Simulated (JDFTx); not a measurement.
# Ni (Fm-3m) in JDFTx: a series of runs, part 2 of 2

JDFTx 1.7.0 (patched build). Earlier steps stand in the parts before.

## Step 4: Single point, PBE, collinear spin, ferromagnetic start

Ni.in reads:

```
lattice \
    0.0000000000     1.7375729330     1.7375729330 \
    1.7375729330     0.0000000000     1.7375729330 \
    1.7375729330     1.7375729330     0.0000000000
latt-scale 1.889726124626 1.889726124626 1.889726124626
coords-type Lattice
ion Ni     0.0000000000     0.0000000000     0.0000000000 1

ion-species pseudo/Ni.upf
elec-cutoff 49
elec-ex-corr gga-PBE
kpoint-folding 13 13 13
elec-smearing Fermi 0.0018374661
elec-n-bands 16
spintype z-spin
initial-magnetic-moments Ni 1
elec-initial-magnetization 2 yes
electronic-SCF nIterations 100 energyDiffThreshold 1e-09
electronic-minimize nIterations 30 energyDiffThreshold 1e-7
converge-empty-states yes
forces-output-coords Cartesian

dump-name run.$VAR
dump End Ecomponents EigStats BandEigs Kpoints Forces Stress ElecDensity Dtot
```

Potentials or basis: PseudoDojo-SR-PBE-0.5-standard with smoothed tails.

Launch:

```console
jdftx -c 1 -i Ni.in -o Ni.out
```

Log:

```text
*************** JDFTx 1.7.0 (patched build) ***************

Input parsed successfully to the following command list (including defaults):
[... the input with its defaults ...]

---------- Setting up symmetries ----------

Found 48 point-group symmetries of the bravais lattice
Found 48 space-group symmetries with basis
Applied RMS atom displacement 0 bohrs to make symmetries exact.

---------- Initializing the Grid ----------
R =
[            0      3.28354      3.28354  ]
[      3.28354            0      3.28354  ]
[      3.28354      3.28354            0  ]
unit cell volume = 70.8037
G =
[  -0.956771   0.956771   0.956771  ]
[   0.956771  -0.956771   0.956771  ]
[   0.956771   0.956771  -0.956771  ]
Minimum fftbox size, Smin = [  32  32  32  ]
Chosen fftbox size, S = [  32  32  32  ]

---------- Exchange Correlation functional ----------
Initalized PBE GGA exchange.
Initalized PBE GGA correlation.

---------- Setting up pseudopotentials ----------
Width of ionic core gaussian charges (only for fluid interactions / plotting) set to 0

Reading pseudopotential file 'pseudo/Ni.upf':
  'Ni' pseudopotential, 'PBE' functional
  Generated using ONCVPSP code by D. R. Hamann
  18 valence electrons, 4 orbitals, 6 projectors, 1001 radial grid points, with lMax = 2
    3S    l: 0   occupation:  2.0   eigenvalue: -4.081355
    3P    l: 1   occupation:  6.0   eigenvalue: -2.623460
    3D    l: 2   occupation:  8.0   eigenvalue: -0.326118
    4S    l: 0   occupation:  2.0   eigenvalue: -0.207378
  Core radius for overlap checks: 1.60 bohrs.

Initialized 1 species with 1 total atoms.

Folded 1 k-points by 13x13x13 to 2197 k-points.

---------- Setting up k-points, bands, fillings ----------
Reduced to 84 k-points under symmetry.
Computing the number of bands and number of electrons
Calculating initial fillings.
nElectrons:  18.000000   nBands: 16   nStates: 168

----- Setting up reduced wavefunction bases (one per k-point) -----
average nbasis = 1160.269 , ideal nbasis = 1159.962

---------- Setting up ewald sum ----------
Optimum gaussian width for ewald sums = 1.673956 bohr.
Real space sum over 2197 unit cells with max indices [  6  6  6  ]
Reciprocal space sum over 2197 terms with max indices [  6  6  6  ]

---------- Allocating electronic variables ----------
Initializing wave functions:  linear combination of atomic orbitals
Note: number of bands (16) exceeds available atomic orbitals (10)
Ni (M=1) pseudo-atom majority spin occupations:   s ( 1 0.5 )  p ( 3 )  d ( 5 )
Ni (M=1) pseudo-atom minority spin occupations:   s ( 1 0 )  p ( 3 )  d ( 4.5 )
	FillingsUpdate:  mu: +1.215436549  nElectrons: 18.000000  magneticMoment: [ Abs: 2.00000  Tot: +2.00000 ]
LCAOMinimize: Iter:   0  F: -163.1465678202422112  |grad|_K:  5.662e-03  alpha:  1.000e+00
	FillingsUpdate:  mu: +1.131211896  nElectrons: 18.000000  magneticMoment: [ Abs: 2.00000  Tot: +2.00000 ]
LCAOMinimize: Iter:   1  F: -163.5213918254929411  |grad|_K:  5.213e-03  alpha:  2.426e-01  linmin: -1.966e-01  cgtest:  7.216e-01
LCAOMinimize: 	Wrong curvature in test step, increasing alphaT to 7.277983e-01.
[... 12 lines of inner loops ...]
LCAOMinimize: Iter:   7  F: -164.0741544325219650  |grad|_K:  1.120e-06  alpha:  9.361e-01  linmin:  1.273e-04  cgtest:  1.657e-02
	FillingsUpdate:  mu: +0.800000140  nElectrons: 18.000000  magneticMoment: [ Abs: 2.00000  Tot: +2.00000 ]
LCAOMinimize: Iter:   8  F: -164.0741544700920542  |grad|_K:  2.107e-07  alpha:  1.393e+00  linmin:  1.369e-03  cgtest: -3.617e-04
LCAOMinimize: Converged (|Delta F|<1.000000e-06 for 2 iters).

-------- Electronic minimization -----------
Will mix electronic density at each iteration.
	FillingsUpdate:  mu: +0.800000140  nElectrons: 18.000000  magneticMoment: [ Abs: 2.00000  Tot: +2.00000 ]
	FillingsUpdate:  mu: +0.797860484  nElectrons: 18.000000  magneticMoment: [ Abs: 2.00000  Tot: +2.00000 ]
SCF: Cycle:  0   F: -164.081360069615755   dF: -7.206e-03   |Residual|: 1.905e-02   |deigs|: 5.536e-01
	FillingsUpdate:  mu: +0.798096562  nElectrons: 18.000000  magneticMoment: [ Abs: 2.00002  Tot: +2.00000 ]
SCF: Cycle:  1   F: -164.081431099328142   dF: -7.103e-05   |Residual|: 6.101e-03   |deigs|: 1.457e-02
	FillingsUpdate:  mu: +0.798118984  nElectrons: 18.000000  magneticMoment: [ Abs: 2.00000  Tot: +2.00000 ]
SCF: Cycle:  2   F: -164.081433876937439   dF: -2.778e-06   |Residual|: 3.254e-03   |deigs|: 1.803e-03
	FillingsUpdate:  mu: +0.798182003  nElectrons: 18.000000  magneticMoment: [ Abs: 2.00000  Tot: +2.00000 ]
SCF: Cycle:  3   F: -164.081434580338083   dF: -7.034e-07   |Residual|: 1.321e-03   |deigs|: 8.627e-04
	FillingsUpdate:  mu: +0.798218526  nElectrons: 18.000000  magneticMoment: [ Abs: 2.00000  Tot: +2.00000 ]
SCF: Cycle:  4   F: -164.081434739965800   dF: -1.596e-07   |Residual|: 3.802e-04   |deigs|: 9.943e-04
	FillingsUpdate:  mu: +0.798225146  nElectrons: 18.000000  magneticMoment: [ Abs: 2.00000  Tot: +2.00000 ]
SCF: Cycle:  5   F: -164.081434766492919   dF: -2.653e-08   |Residual|: 1.148e-04   |deigs|: 5.001e-04
	FillingsUpdate:  mu: +0.798222987  nElectrons: 18.000000  magneticMoment: [ Abs: 2.00000  Tot: +2.00000 ]
SCF: Cycle:  6   F: -164.081434772601710   dF: -6.109e-09   |Residual|: 3.212e-05   |deigs|: 9.327e-04
	FillingsUpdate:  mu: +0.798224234  nElectrons: 18.000000  magneticMoment: [ Abs: 2.00000  Tot: +2.00000 ]
SCF: Cycle:  7   F: -164.081434773605338   dF: -1.004e-09   |Residual|: 2.470e-05   |deigs|: 3.834e-04
	FillingsUpdate:  mu: +0.798225595  nElectrons: 18.000000  magneticMoment: [ Abs: 2.00000  Tot: +2.00000 ]
SCF: Cycle:  8   F: -164.081434773801021   dF: -1.957e-10   |Residual|: 2.488e-05   |deigs|: 3.414e-04
	FillingsUpdate:  mu: +0.798224735  nElectrons: 18.000000  magneticMoment: [ Abs: 2.00000  Tot: +2.00000 ]
SCF: Cycle:  9   F: -164.081434773878584   dF: -7.756e-11   |Residual|: 5.434e-06   |deigs|: 1.347e-04
SCF: Converged (|Delta E|<1.000000e-09 for 2 iters).

Setting wave functions to eigenvectors of Hamiltonian
Converging empty states (this may take a while): |deigs|: 6.822e-04

# Stress tensor in Cartesian coordinates [Eh/a0^3]:
[  -0.00128928            0            0  ]
[            0  -0.00128928            0  ]
[            0            0  -0.00128928  ]

# Ionic positions in lattice coordinates:
ion Ni   0.000000000000000   0.000000000000000   0.000000000000000 1

# Forces in Cartesian coordinates:
force Ni  -0.000000000000000   0.000000000000000  -0.000000000000000 1

# Energy components:
   Eewald =     -113.1017655562718573
       EH =       45.2177784965305705
     Eloc =     -130.8126139435487403
      Enl =      -26.3398843336368707
      Exc =      -21.3989019765401878
 Exc_core =        3.6444875294878472
       KE =       78.7098815344814540
-------------------------------------
     Etot =     -164.0810182494977880
       TS =        0.0004165243807833
-------------------------------------
        F =     -164.0814347738785841

IonicMinimize: Iter:   0  F: -164.081434773878584  |grad|_K:  0.000e+00
IonicMinimize: Converged (|grad|_K<1.000000e-04).

#--- Lowdin population analysis ---
# oxidation-state Ni +0.429
# magnetic-moments Ni +1.755

Dumping 'run.eigStats' ...
	eMin: -3.153225 at state 0 ( [ +0.000000 +0.000000 +0.000000 ] spin 1 )
	HOMO: +0.907192 at state 24 ( [ +0.000000 +0.153846 -0.461538 ] spin 1 )
	mu  : +0.798224
	LUMO: +0.685795 at state 144 ( [ +0.076923 +0.230769 -0.230769 ] spin -1 )
	eMax: +2.374247 at state 131 ( [ +0.000000 +0.461538 +0.461538 ] spin -1 )
	HOMO-LUMO gap: -0.221397
	Optical gap  : +0.007374 at state 158 ( [ +0.153846 +0.307692 +0.461538 ] spin -1 )
Done!
```

What came out:

```yaml
Free_energy: -4464.8833 eV
Pressure: 37.9 GPa
Net_moment: 2.00 μB per cell
Absolute_moment: 2.00 μB per cell
Site_moments: Ni +1.75 μB
```

Caveat: the pressure on the cell as given is tens of GPa; the total moment is fixed, so each spin has its own Fermi level.

## Step 5: Single point, PBE, collinear spin, ferromagnetic start

Ni.in, as its differences from that of step 4:

```diff
@@ -13,6 +13,6 @@
 elec-smearing Fermi 0.0018374661
-elec-n-bands 16
+elec-n-bands 17
 spintype z-spin
 initial-magnetic-moments Ni 1
-elec-initial-magnetization 2 yes
+elec-initial-magnetization 3 yes
 electronic-SCF nIterations 100 energyDiffThreshold 1e-09
@@ -23,2 +23,2 @@
 dump-name run.$VAR
-dump End Ecomponents EigStats BandEigs Kpoints Forces Stress ElecDensity Dtot
+dump End Ecomponents EigStats BandEigs Kpoints Forces Stress
```

Potentials or basis: PseudoDojo-SR-PBE-0.5-standard with smoothed tails.

Launch:

```console
jdftx -c 1 -i Ni.in -o Ni.out
```

Log:

```text
*************** JDFTx 1.7.0 (patched build) ***************

Input parsed successfully to the following command list (including defaults):
[... the input with its defaults ...]

---------- Setting up symmetries ----------

Found 48 point-group symmetries of the bravais lattice
Found 48 space-group symmetries with basis
Applied RMS atom displacement 0 bohrs to make symmetries exact.

---------- Initializing the Grid ----------
R =
[            0      3.28354      3.28354  ]
[      3.28354            0      3.28354  ]
[      3.28354      3.28354            0  ]
unit cell volume = 70.8037
G =
[  -0.956771   0.956771   0.956771  ]
[   0.956771  -0.956771   0.956771  ]
[   0.956771   0.956771  -0.956771  ]
Minimum fftbox size, Smin = [  32  32  32  ]
Chosen fftbox size, S = [  32  32  32  ]

---------- Exchange Correlation functional ----------
Initalized PBE GGA exchange.
Initalized PBE GGA correlation.

---------- Setting up pseudopotentials ----------
Width of ionic core gaussian charges (only for fluid interactions / plotting) set to 0

Reading pseudopotential file 'pseudo/Ni.upf':
  'Ni' pseudopotential, 'PBE' functional
  Generated using ONCVPSP code by D. R. Hamann
  18 valence electrons, 4 orbitals, 6 projectors, 1001 radial grid points, with lMax = 2
    3S    l: 0   occupation:  2.0   eigenvalue: -4.081355
    3P    l: 1   occupation:  6.0   eigenvalue: -2.623460
    3D    l: 2   occupation:  8.0   eigenvalue: -0.326118
    4S    l: 0   occupation:  2.0   eigenvalue: -0.207378
  Core radius for overlap checks: 1.60 bohrs.

Initialized 1 species with 1 total atoms.

Folded 1 k-points by 13x13x13 to 2197 k-points.

---------- Setting up k-points, bands, fillings ----------
Reduced to 84 k-points under symmetry.
Computing the number of bands and number of electrons
Calculating initial fillings.
nElectrons:  18.000000   nBands: 17   nStates: 168

----- Setting up reduced wavefunction bases (one per k-point) -----
average nbasis = 1160.269 , ideal nbasis = 1159.962

---------- Setting up ewald sum ----------
Optimum gaussian width for ewald sums = 1.673956 bohr.
Real space sum over 2197 unit cells with max indices [  6  6  6  ]
Reciprocal space sum over 2197 terms with max indices [  6  6  6  ]

---------- Allocating electronic variables ----------
Initializing wave functions:  linear combination of atomic orbitals
Note: number of bands (17) exceeds available atomic orbitals (10)
Ni (M=1) pseudo-atom majority spin occupations:   s ( 1 0.5 )  p ( 3 )  d ( 5 )
Ni (M=1) pseudo-atom minority spin occupations:   s ( 1 0 )  p ( 3 )  d ( 4.5 )
	FillingsUpdate:  mu: +1.149992162  nElectrons: 18.000000  magneticMoment: [ Abs: 3.00000  Tot: +3.00000 ]
LCAOMinimize: Iter:   0  F: -163.1416911519947917  |grad|_K:  5.012e-03  alpha:  1.000e+00
	FillingsUpdate:  mu: +1.075271945  nElectrons: 18.000000  magneticMoment: [ Abs: 3.00000  Tot: +3.00000 ]
LCAOMinimize: Iter:   1  F: -163.5210508675456822  |grad|_K:  4.208e-03  alpha:  2.872e-01  linmin: -1.708e-01  cgtest:  7.240e-01
LCAOMinimize: 	Wrong curvature in test step, increasing alphaT to 8.615001e-01.
[... 13 lines of inner loops ...]
LCAOMinimize: Iter:   7  F: -163.9218988469763474  |grad|_K:  1.919e-06  alpha:  9.375e-01  linmin: -2.502e-06  cgtest: -5.512e-03
	FillingsUpdate:  mu: +0.845643655  nElectrons: 18.000000  magneticMoment: [ Abs: 3.00000  Tot: +3.00000 ]
LCAOMinimize: Iter:   8  F: -163.9218988941865973  |grad|_K:  2.373e-07  alpha:  5.279e-01  linmin: -1.967e-04  cgtest:  4.121e-03
LCAOMinimize: Converged (|Delta F|<1.000000e-06 for 2 iters).

-------- Electronic minimization -----------
Will mix electronic density at each iteration.
	FillingsUpdate:  mu: +0.845643655  nElectrons: 18.000000  magneticMoment: [ Abs: 3.00000  Tot: +3.00000 ]
	FillingsUpdate:  mu: +0.841953355  nElectrons: 18.000000  magneticMoment: [ Abs: 3.00000  Tot: +3.00000 ]
SCF: Cycle:  0   F: -163.931592334099548   dF: -9.693e-03   |Residual|: 3.746e-02   |deigs|: 7.395e-01
	FillingsUpdate:  mu: +0.847159437  nElectrons: 18.000000  magneticMoment: [ Abs: 3.00000  Tot: +3.00000 ]
SCF: Cycle:  1   F: -163.932083536994526   dF: -4.912e-04   |Residual|: 1.133e-02   |deigs|: 2.186e-02
	FillingsUpdate:  mu: +0.846265006  nElectrons: 18.000000  magneticMoment: [ Abs: 3.00000  Tot: +3.00000 ]
SCF: Cycle:  2   F: -163.932110784218054   dF: -2.725e-05   |Residual|: 4.966e-03   |deigs|: 3.584e-03
	FillingsUpdate:  mu: +0.846065672  nElectrons: 18.000000  magneticMoment: [ Abs: 3.00000  Tot: +3.00000 ]
SCF: Cycle:  3   F: -163.932111539377956   dF: -7.552e-07   |Residual|: 2.336e-03   |deigs|: 9.266e-04
	FillingsUpdate:  mu: +0.846095888  nElectrons: 18.000000  magneticMoment: [ Abs: 3.00000  Tot: +3.00000 ]
SCF: Cycle:  4   F: -163.932111884782216   dF: -3.454e-07   |Residual|: 7.421e-04   |deigs|: 5.441e-04
	FillingsUpdate:  mu: +0.846075419  nElectrons: 18.000000  magneticMoment: [ Abs: 3.00000  Tot: +3.00000 ]
SCF: Cycle:  5   F: -163.932111922291284   dF: -3.751e-08   |Residual|: 2.102e-04   |deigs|: 3.608e-04
	FillingsUpdate:  mu: +0.846070142  nElectrons: 18.000000  magneticMoment: [ Abs: 3.00000  Tot: +3.00000 ]
SCF: Cycle:  6   F: -163.932111927106121   dF: -4.815e-09   |Residual|: 1.291e-04   |deigs|: 2.763e-04
	FillingsUpdate:  mu: +0.846073979  nElectrons: 18.000000  magneticMoment: [ Abs: 3.00000  Tot: +3.00000 ]
SCF: Cycle:  7   F: -163.932111928695008   dF: -1.589e-09   |Residual|: 5.744e-05   |deigs|: 3.387e-04
	FillingsUpdate:  mu: +0.846074199  nElectrons: 18.000000  magneticMoment: [ Abs: 3.00000  Tot: +3.00000 ]
SCF: Cycle:  8   F: -163.932111928929714   dF: -2.347e-10   |Residual|: 7.215e-06   |deigs|: 4.847e-04
	FillingsUpdate:  mu: +0.846073587  nElectrons: 18.000000  magneticMoment: [ Abs: 3.00000  Tot: +3.00000 ]
SCF: Cycle:  9   F: -163.932111928972574   dF: -4.286e-11   |Residual|: 2.535e-06   |deigs|: 2.560e-04
SCF: Converged (|Delta E|<1.000000e-09 for 2 iters).

Setting wave functions to eigenvectors of Hamiltonian
Converging empty states (this may take a while): |deigs|: 1.378e-03

# Stress tensor in Cartesian coordinates [Eh/a0^3]:
[  -0.00322722            0            0  ]
[            0  -0.00322722            0  ]
[            0            0  -0.00322722  ]

# Ionic positions in lattice coordinates:
ion Ni   0.000000000000000   0.000000000000000   0.000000000000000 1

# Forces in Cartesian coordinates:
force Ni   0.000000000000000   0.000000000000000  -0.000000000000000 1

# Energy components:
   Eewald =     -113.1017655562718573
       EH =       44.6832886443750823
     Eloc =     -130.1009549164073462
      Enl =      -26.2033029583030341
      Exc =      -21.3712965676268603
 Exc_core =        3.6444875294878472
       KE =       78.5178481099518990
-------------------------------------
     Etot =     -163.9316957147942730
       TS =        0.0004162141782915
-------------------------------------
        F =     -163.9321119289725743

IonicMinimize: Iter:   0  F: -163.932111928972574  |grad|_K:  0.000e+00
IonicMinimize: Converged (|grad|_K<1.000000e-04).

#--- Lowdin population analysis ---
# oxidation-state Ni +0.715
# magnetic-moments Ni +2.397

Dumping 'run.eigStats' ...
	eMin: -3.199639 at state 0 ( [ +0.000000 +0.000000 +0.000000 ] spin 1 )
	HOMO: +1.032782 at state 45 ( [ +0.000000 +0.384615 -0.461538 ] spin 1 )
	mu  : +0.846074
	LUMO: +0.658747 at state 115 ( [ +0.000000 +0.230769 +0.384615 ] spin -1 )
	eMax: +2.574767 at state 131 ( [ +0.000000 +0.461538 +0.461538 ] spin -1 )
	HOMO-LUMO gap: -0.374036
	Optical gap  : +0.004993 at state 145 ( [ +0.076923 +0.230769 -0.153846 ] spin -1 )
Done!
```

What came out:

| Item | Value |
| --- | --- |
| Free energy | -4460.8200 eV |
| Pressure | 94.9 GPa |
| Net moment | 3.00 μB per cell |
| Absolute moment | 3.00 μB per cell |
| Site moments | Ni +2.40 μB |

Caveat: the moment is held away from its start; the pressure on the cell as given is tens of GPa; the total moment is fixed, so each spin has its own Fermi level.

## Step 6: The runs side by side

```tsv
fixed moment (μB)	pressure (GPa)	moment (μB)
0.0	6.9	0.00
1.0	11.8	1.00
2.0	37.9	2.00
3.0	94.9	3.00
```

Alike in all rows: task single point; level PBE; potentials or basis PseudoDojo-SR-PBE-0.5-standard with smoothed tails; spin collinear, ferromagnetic start; cell as given; k mesh 13 × 13 × 13; cutoff (eV) 1333; smearing fermi-dirac 0.05 eV.

Caveats: the total moment is fixed, so each spin has its own Fermi level; the pressure on the cell as given is tens of GPa (some runs); the moment is held away from its start (some runs).

Absolute energies hang on the potentials; compare differences alone.
